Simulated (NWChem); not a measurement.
# GaAs in NWChem: convergence with k mesh

The system is GaAs.

```xyz
2
Lattice="0.0000 2.8268 2.8268 2.8268 0.0000 2.8268 2.8268 2.8268 0.0000" Properties=species:S:1:pos:R:3 pbc="T T T"
As   -1.4157   -1.3644   -1.4200
Ga   -0.0317   -0.0308    0.0536
```

The cell isn't the ideal one: atoms moved at random.

| Item | Value |
| --- | --- |
| Program | NWChem 7.2.2 |
| Task | convergence study |
| Functional | PBE |
| Potentials or basis | NWChem's default library (pspw_default) |
| Cutoff | 544 eV |
| Density cutoff | 1088 eV |
| k mesh | 1 × 1 × 1 |
| Occupations | fermi-dirac, width 0.05 eV |
| Spin | no spin polarisation |

These are the settings of the first run; the series varies k mesh, with any setting tied to it.

Hardware: 1 thread of Arm Neoverse V1, on a shared host.

Q: The values tried are 1 × 1 × 1, 2 × 2 × 2, 3 × 3 × 3, 4 × 4 × 4, 5 × 5 × 5, 6 × 6 × 6, 7 × 7 × 7, 8 × 8 × 8, loosest first. From which on does the largest force stay within 0.005 eV/Å of the tightest run that finished?

A: From 7 × 7 × 7 on.

```tsv
k mesh	energy less the tightest run, at zero smearing (meV/atom)	pressure (GPa)	largest force (eV/Å)	SCF cycles	CPU time (s)	peak memory (GiB)
1 × 1 × 1	8731.51	69.79	2.269	26	4.7	0.07
2 × 2 × 2	1218.05	13.20	0.356	13	19	0.09
3 × 3 × 3	293.42	5.20	0.660	11	30	0.11
4 × 4 × 4	89.28	3.34	0.753	14	89	0.18
5 × 5 × 5	30.39	2.79	0.786	12	150	0.27
6 × 6 × 6	10.60	2.60	0.801	11	280	0.42
7 × 7 × 7	3.11	2.53	0.808	11	490	0.62
8 × 8 × 8	0.00	2.50	0.812	11	890	0.9
```

Against the tightest run, the pressure stays within 0.1 GPa from 6 × 6 × 6 on. Not settled before the last step: the energy (to 1 meV/atom). Meshes of other sizes hit other points, so gaps and Fermi surfaces needn't settle smoothly. The tightest run that finished is the yardstick and may itself not be fully converged.

Caveat, for the tightest run too: potentials of this library can shift pressures by several GPa and gaps by up to half an eV, enough to turn an indirect gap into a direct one.
